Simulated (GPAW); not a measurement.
CuPd:

```
Pd Cu
1.0
     1.51733   -2.19697    0.00000
     1.51733    2.19697    0.00000
     0.00000    0.00000    4.18800
Pd Cu
1 1
Cartesian
  1.5173 0.0000 2.0940
  0.0000 0.0000 0.0000
```

The cell comes from a database or a generator and needn't be the stable form of this composition.

- Program: GPAW 26.7.0
- Task: single point
- Functional: PBEsol
- Potentials or basis: PAW data sets generated in the run's folder for this functional
- Cutoff: 600 eV
- Basis: pw
- k mesh: 11 × 11 × 7
- Occupations: fermi-dirac, width 0.05 eV
- Spin: no spin polarisation

On this cell: pressure -7.5 GPa; largest force under 0.003 eV/Å; band gap on the k mesh none (metal or under the smearing width).

The same run follows on a disturbed copy (atoms moved at random, drawn with an rms of 0.05 Å):

```
Pd Cu
1.0
     1.51733   -2.19697    0.00000
     1.51733    2.19697    0.00000
     0.00000    0.00000    4.18800
Pd Cu
1 1
Direct
  0.49716 0.48893 0.49977
  0.00298 0.02827 0.00681
```

**Question.** What does the disturbed cell give?

**Answer.** The energy (extrapolated to zero smearing) moves by +5.1 meV/atom; pressure -7.2 GPa; largest force 0.320 eV/Å; band gap on the k mesh none (metal or under the smearing width).

Forces on the atoms (eV/Å):
```
Pd   0.236 -0.025  0.215
Cu  -0.236  0.025 -0.215
```

Stress tensor (GPa, compression positive):
```
-7.41 -0.09  0.34
-0.09 -7.82 -0.02
 0.34 -0.02 -6.51
```

Caveats: with these Cu and Au data sets, volumes or pressures lay over 1.5 % or 2 GPa off other programs in two to four cells of ten.

Of two timed runs behind this (PBEsol single point; inputs of 2 atoms), the shorter needed 58 s of wall time and the longer 2.7 min, on one thread of Arm Neoverse V2. The hosts were shared with other jobs.
